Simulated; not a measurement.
A first try at a convergence test of the k-point mesh of PbSe, space group Pm-3m, using the DFT code, driven from Python.

Script `pbse.py`:
```python
"""Convergence of PbSe with the k-point mesh."""

from dataclasses import dataclass
import warnings

import dft as az
import numpy as np


@dataclass(frozen=True)
class Options:
    xc: str = "r2SCAN"
    ecut: int = 750
    occupations: str = "fixed"


opts = Options()


def main() -> None:
    warnings.simplefilter("ignore", az.DeckWarning)

    vectors = np.array([
        [3.784322, 0.0, 0.0],
        [0.0, 3.784322, 0.0],
        [0.0, 0.0, 3.784322],
    ])
    cell = (
        az.Lattice.of(vectors)
        .atom("Pb", (0.0, 0.0, 0.0))
        .atom("Se", (0.5, 0.5, 0.5))
    )

    model = (
        cell.calculation()
        .functional(opts.xc)
        .pseudopotentials("paw")
        .basis(opts.ecut)
        .accuracy("low")
        .occupations(opts.occupations)
        .scf(algorithm="density_mixing")
        .band_table()
    )

    rows = []
    for value in [1.0, 0.6, 0.4, 0.3]:
        rep = model.kpoints(spacing=value).run(threads=1, pin="off").report
        rows.append((value, rep["free_energy_ev"] / len(rep["lattice"]["sites"]), rep["n_iterations"], rep["gap_by_band_count_ev"], rep["n_kpoints"]))

    print("spacing (1/A)   F/atom (eV)    iterations  gap by band count (eV)      k-points")
    for row in rows:
        print(f"{str(row[0]):>12s}  {row[1]:12.5f}  {row[2]:12d}  {row[3]:22.3f}  {row[4]:12d}")

    # the last row is the reference
    for row in rows[:-1]:
        shift = 1000 * (row[1] - rows[-1][1])
        print(f"{row[0]}: {shift:+.2f} meV/atom" + ("  (within 5 meV)" if abs(shift) < 5 else ""))


if __name__ == "__main__":
    main()
```

```console
$ python pbse.py
RunWarning: iter 1: σ=0 fill of 15 bands saw a band overlap (occupied 9.1570 eV > unoccupied 8.9786 eV) — on an unconverged iterate often a transient of an unconverged empty band; one that stands at the close is told there (band_overlap_at_count); if the run fails to converge, the spectrum is likely genuinely metallic [...]
RunWarning: the bands overlap at the fill by count (15 filled at each k-point of a channel): the highest filled level, 10.030562 eV at k-index 2, stands 1.1646 eV over the lowest empty one, 8.865927 eV at k-index 3, so that a fill of the lowest levels lies lower and no gap is reported. A metal, or a carrier in a [...]
spacing (1/A)   F/atom (eV)    iterations  gap by band count (eV)      k-points
         1.0   -8698.96667             7                  -1.165             4
         0.6   -8699.90558             7                   1.760             4
         0.4   -8699.89806             7                   0.483            10
         0.3   -8699.89303             7                  -0.538            20
1.0: +926.36 meV/atom
0.6: -12.55 meV/atom
0.4: -5.03 meV/atom
```
(Warnings from the package without file and line, shortened, repeats left out.)

The script ran to its end, but the result can't be trusted. Why?

The fault: fixed occupations, though the bands overlap at this level of theory. The change:

```diff
--- before
+++ after
@@ -13,3 +13,4 @@
     ecut: int = 750
-    occupations: str = "fixed"
+    occupations: str = "fermi_dirac"
+    smearing_width: float = 0.05
 
@@ -39,5 +40,4 @@
         .accuracy("low")
-        .occupations(opts.occupations)
+        .occupations(opts.occupations, width=opts.smearing_width)
         .scf(algorithm="density_mixing")
-        .band_table()
     )
@@ -47,7 +47,7 @@
         rep = model.kpoints(spacing=value).run(threads=1, pin="off").report
-        rows.append((value, rep["free_energy_ev"] / len(rep["lattice"]["sites"]), rep["n_iterations"], rep["gap_by_band_count_ev"], rep["n_kpoints"]))
+        rows.append((value, rep["free_energy_ev"] / len(rep["lattice"]["sites"]), rep["n_iterations"], rep["n_kpoints"]))
 
-    print("spacing (1/A)   F/atom (eV)    iterations  gap by band count (eV)      k-points")
+    print("spacing (1/A)   F/atom (eV)    iterations      k-points")
     for row in rows:
-        print(f"{str(row[0]):>12s}  {row[1]:12.5f}  {row[2]:12d}  {row[3]:22.3f}  {row[4]:12d}")
+        print(f"{str(row[0]):>12s}  {row[1]:12.5f}  {row[2]:12d}  {row[3]:12d}")
```

The mended script runs so:

```console
$ python pbse.py
spacing (1/A)   F/atom (eV)    iterations      k-points
         1.0   -8699.19779             8             4
         0.6   -8699.90558             7             4
         0.4   -8699.89817             7            10
         0.3   -8699.90173             6            20
1.0: +703.94 meV/atom
0.6: -3.85 meV/atom  (within 5 meV)
0.4: +3.56 meV/atom  (within 5 meV)
```

Reading the output:
- Spin-orbit coupling, which matters for elements this heavy, is left out.
- This cell is a computed structure, which may not be the phase found in nature.
- Shifts are counted from the finest mesh, which is itself no proven limit.
- It ran for 11 s on 1 thread of Intel(R) Xeon(R) Platinum 8259CL CPU @ 2.50GHz (Skylake/Cascade Lake) (shared host), peak memory 0.53 GiB.

(Lines on the test bed's own set-up are left out of the output.)
